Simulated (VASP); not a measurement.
# AlGaN2 under changes of volume

One of the cells (10.917 Å³/atom); the others are scaled copies at fixed shape and fractional positions:

```
Ga Al N
1.0
     3.14494    0.00000    0.00000
    -1.57247    2.72360    0.00000
     0.00000    0.00000    5.09828
Ga Al N
1 1 2
Direct
  0.66667 0.33333 0.49731
  0.00000 0.00000 0.99925
  0.00000 0.00000 0.62815
  0.66667 0.33333 0.11168
```

The cell comes from a database or a generator and needn't be the stable form of this composition.

| Item | Value |
| --- | --- |
| Program | VASP 6.6.1 |
| Functional | r2SCAN |
| Potentials or basis | VASP PAW PBE potentials, release 64 (Ga_d, Al, N) |
| Cutoff | 520 eV |
| k mesh | 8 × 8 × 4 |
| Occupations | gaussian, width 0.02 eV |
| Spin | no spin polarisation |

```csv
volume (Å³/atom),energy over the lowest point (meV/atom),pressure (GPa),gap on the mesh (eV),largest force (eV/Å)
10.481,12.38,9.1,3.69,0.037
10.699,3.10,4.3,3.53,0.017
10.917,0.00,0.0,3.38,0.002
11.136,?,?,?,?
11.354,10.06,-7.4,3.08,0.022
```

**Question.** What does the run at 11.136 Å³/atom give?

**Answer.** Energy over the lowest point 2.49 meV/atom; pressure -3.9 GPa; gap on the mesh 3.23 eV; largest force 0.011 eV/Å.

Worked out: A Birch-Murnaghan fit of order 2 (a polynomial in V^(-2/3)) to the other rows has its minimum at 10.93 Å³/atom with B0 = V·E''(V) = 205 GPa at fixed shape and positions, which overstates the stiffness. It gives 2.50 meV/atom at 11.136 Å³/atom, against the run's 2.49, and -dE/dV = -3.8 GPa, against -3.9. A straight line through the other rows of the gap, of slope -7.61 eV per unit of ln V (its deformation potential), gives 3.23 eV, against the run's 3.23.

Energies are extrapolated to zero smearing.

Caveats: the PAW data sets were made with another functional, which shifts forces and pressure a little.

Spin-orbit coupling on Ga is left out.

Time and hardware: 5 timed runs behind this (r2SCAN equation of state; inputs of 4 atoms) needed 80 to 90 s of wall time each (median 85 s), on 2 MPI ranks of AMD EPYC 7R13 (Zen 3). Launch command: `mpirun -np 2 vasp_std > vasp.out`. The hosts were shared with other jobs.
